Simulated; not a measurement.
## ZnS: from supercell energies to defect levels (F interstitial)

Level of theory: DFT PBE, scalar-relativistic, plane waves, PAW. Settings: 420 eV cutoff, 2×2×2 k-mesh, shifted by half a step, Gaussian smearing of 0.01 eV, collinear spin in charge 0 alone.

Host crystal, relaxed:

```
CELL_PARAMETERS angstrom
0.00000 2.72115 2.72115
2.72115 0.00000 2.72115
2.72115 2.72115 0.00000
ATOMIC_POSITIONS crystal
Zn 0.00000 0.00000 0.00000
S 0.25000 0.25000 0.25000
```

The F interstitial was set at (0.500, 0.500, 0.500) of the host cell, in a supercell of 32 sites (645 Å³), relaxed at fixed cell in each charge q, from a start with the atoms near it displaced at random. In charges 0, -1 some atom moved by up to 2.4 Å, so the relaxed defect can differ in kind from the start: near the site, 4 S at 2.36 Å, 6 Zn at 2.72 Å became 1 Zn at 1.99 Å, 1 Zn at 2.19 Å, 1 S at 2.46 Å, 2 Zn at 2.80 Å, 2 S at 2.89 Å (charge 0); 1 Zn at 2.20 Å, 3 Zn at 2.21 Å, 5 S at 2.84 Å, 1 S at 2.85 Å (charge -1). The host's Kohn–Sham gap is 2.02 eV and its static dielectric constant 9.4 (mean). For each charge: the supercell's free energy over the neutral one with q electrons exchanged at the valence band top, F(q) − F(0) + qE_v; the image-charge term; and the term that aligns the potential far from the defect with the host's.

```
 q F(q) − F(0) + qE_v (eV) image charge (eV) alignment (eV)
 0                    0.000              0.000           0.000
-1                   -0.416              0.257          -0.185
```

Problem. Add the terms and find the levels between neighbouring charges, ε(q/q′) = [A(q′) − A(q)]/(q − q′), with and without the two corrections.

Solution. A(q): 0.000 eV for 0, -0.344 eV for -1.
| level | corrected (eV over E_v) | uncorrected (eV) |
| --- | --- | --- |
| (0/-1) | -0.34 | -0.42 |

As a check, a point charge in a simple cubic cell of this volume has q²αe²/(2εL) = 0.252 q² eV (e² = 14.40 eV Å, α = 2.837, L = 8.64 Å); the shape of the real cell can change it somewhat. The term grows as q², so it pushes donor levels down and acceptor levels up. The program doubts the alignment for q = -1, so levels beside it are uncertain by about that term.

Problem. Which of these charges is lowest with the Fermi level at the valence band top, at mid-gap and at the conduction band bottom?

Solution. The line A(q) + qE_F that lies lowest gives the charge: -1 at E_F = 0.00 eV, -1 at E_F = 1.01 eV, -1 at E_F = 2.02 eV. (0/-1) falls outside this Kohn–Sham gap, so the change of charge isn't reached within it; the real gap is usually wider and may hold a localised level, while a level that comes from a carrier in the host's bands only marks the band edge and moves with it. Charges beyond those computed could lie lower near the band edges.

Problem. The neutral defect forms at -0.18 eV with atoms taken from and returned to the elements. What are the formation energies at those three Fermi levels, and what share of sites would hold the defect at 1200 K with E_F at mid-gap, if the host still stood at that temperature?

Solution. E_f = E_f(0) + A(q) + qE_F = -0.52, -1.53, -2.54 eV. With E_f this low the dilute formula fails: the defect would form in large numbers and pin the Fermi level, or these chemical potentials lie outside the host's range of stability. This is the F-rich limit; a poorer supply of F, or a competing compound of it, raises E_f. The small cell and the narrow Kohn–Sham gap leave errors of tenths of an eV or more.

Cost: 6 of the runs behind this (inputs of 2 to 33 atoms) took 3.8 s to 16 min of wall time each (median 21 s), on 1 to 10 threads of Arm Neoverse V1 or Intel Xeon Platinum 8259CL (Skylake/Cascade Lake), where recorded. Of these: PBE single point (32 atoms), 16 s on 4 threads; PBE relaxation (2 runs, 33 atoms), 3 to 16 min each on 4 threads. Launch command of the longest: `dft run input.yaml --threads 4 --pin off --max-ram 10240MiB --backend cpu --events-out ev --progress --plain --runs-dir out`. This isn't a like-for-like benchmark. Some machines were shared, so the times are rough. The program was a development build.
